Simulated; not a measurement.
# CoTe2 (Mattagamite): the cost of one run

Method: DFT PBE, scalar-relativistic, plane waves, PAW.

Spin polarisation is switched off on purpose; where the compound carries moments, volume, stiffness and gap are then not the real material's.

### Step 1. Starting point

The structure is orthorhombic, space group Pnnm (No. 58). Conventional cell: a = 5.301 Å, b = 6.298 Å, c = 3.882 Å, α = 90.00°, β = 90.00°, γ = 90.00°. Co (site symmetry 2/m) has 6 Te at 2.55 to 2.60 Å as nearest neighbours. Te (site symmetry m) has 3 Co at 2.55 to 2.60 Å and 1 Te at 2.92 Å as nearest neighbours.

Structure file:

```xyz
6
Lattice="5.3010 0.0000 0.0000 0.0000 6.2980 0.0000 0.0000 0.0000 3.8820" Properties=species:S:1:pos:R:3 pbc="T T T"
Co    0.0000    0.0000    0.0000
Co    2.6505    3.1490    1.9410
Te    1.1662    2.2673    0.0000
Te    1.4843    5.4163    1.9410
Te    4.1348    4.0307    0.0000
Te    3.8167    0.8817    1.9410
```

### Step 2. Full relaxation

Input file input.yaml:

```yaml
crystal:
  lattice:
    - [5.301, 0.0, 0.0]
    - [0.0, 6.298, 0.0]
    - [0.0, 0.0, 3.882]
  atoms:
    - { symbol: Co, position: [0.0, 0.0, 0.0] }
    - { symbol: Co, position: [0.5, 0.5, 0.5] }
    - { symbol: Te, position: [0.22, 0.36, 0.0] }
    - { symbol: Te, position: [0.28, 0.86, 0.5] }
    - { symbol: Te, position: [0.78, 0.64, 0.0] }
    - { symbol: Te, position: [0.72, 0.14, 0.5] }
basis:
  ecutwfc: 420
  ecutrho_ratio: 4
kpoints:
  mp_grid: { grid: [6, 6, 8] }
hamiltonian:
  xc: pbe
scf:
  occupations: { method: gaussian, width: 0.05 }
output:
  forces: true
  stress: true
  eigenvalues: true
relax:
  f_tol: 0.01
  max_steps: 60
  cell: { stress_tol: 0.04 }
```

On the command line:

```sh
$ dft run input.yaml --threads 2 --pin off --max-ram 5120MiB --backend cpu --events-out ev --progress --plain --runs-dir out
```

Q: Estimate wall time and peak memory on 2 threads of Arm Neoverse V1, shared host.

About 3.1 min, with a peak of 0.72 GiB.
